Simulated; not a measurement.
# How far is PAW off for LuTe?

```yaml
crystal:
  lattice:
    - [0.00000, 2.98050, 2.98050]
    - [2.98050, 0.00000, 2.98050]
    - [2.98050, 2.98050, 0.00000]
  atoms:
    - { symbol: Lu, position: [0.00000, 0.00000, 0.00000] }
    - { symbol: Te, position: [0.50000, 0.50000, 0.50000] }
```

Atom numbers follow the list: Lu1, Te2.

The cell is COD entry 1538178, as deposited and not checked against the literature; nothing was relaxed.

Spin–orbit coupling is left out, though it moves levels of the heavy atoms by tenths of an eV or more.

Methods: DFT, PBEsol, PAW with the program's default frozen-core files, scalar-relativistic; DFT, PBEsol, all-electron LAPW, scalar-relativistic.

For PAW: a Γ-centred 12×12×12 k mesh, Fermi–Dirac smearing of 0.03 eV, cutoff 420 eV, no spin polarisation; the PAW files were made with PBE, and the program remakes their frozen cores for this functional. LAPW targets a basis error of 1 meV/atom. The runs share mesh, smearing and spin set-up. Plane-wave (PAW) pressures include the program's estimate of the Pulay term.

Stress and pressure are positive in compression.

Levels count from the Fermi level.

PAW results:

| quantity | PAW |
| --- | --- |
| pressure (GPa) | -0.41 |
| highest filled level at Γ (eV) | -0.275 |
| highest filled level at X (eV) | -2.118 |
| lowest empty level at X (eV) | 0.122 |

Problem. What does full-potential LAPW give for the same quantities?

Solution. 
```json
{"quantity": "pressure (GPa)", "LAPW": "-0.39"}
{"quantity": "highest filled level at Γ (eV)", "LAPW": "-0.274"}
{"quantity": "highest filled level at X (eV)", "LAPW": "-2.118"}
{"quantity": "lowest empty level at X (eV)", "LAPW": "0.121"}
```

Cost: of two timed runs behind this (inputs of 2 atoms), the shorter took 11 s of wall time and the longer 32 s, on one thread (processor not recorded). Launch command: `dft run input.yaml --threads 1 --pin off --max-ram 2048MiB --backend cpu --events-out ev --progress --plain --runs-dir out`. The program was a development build.
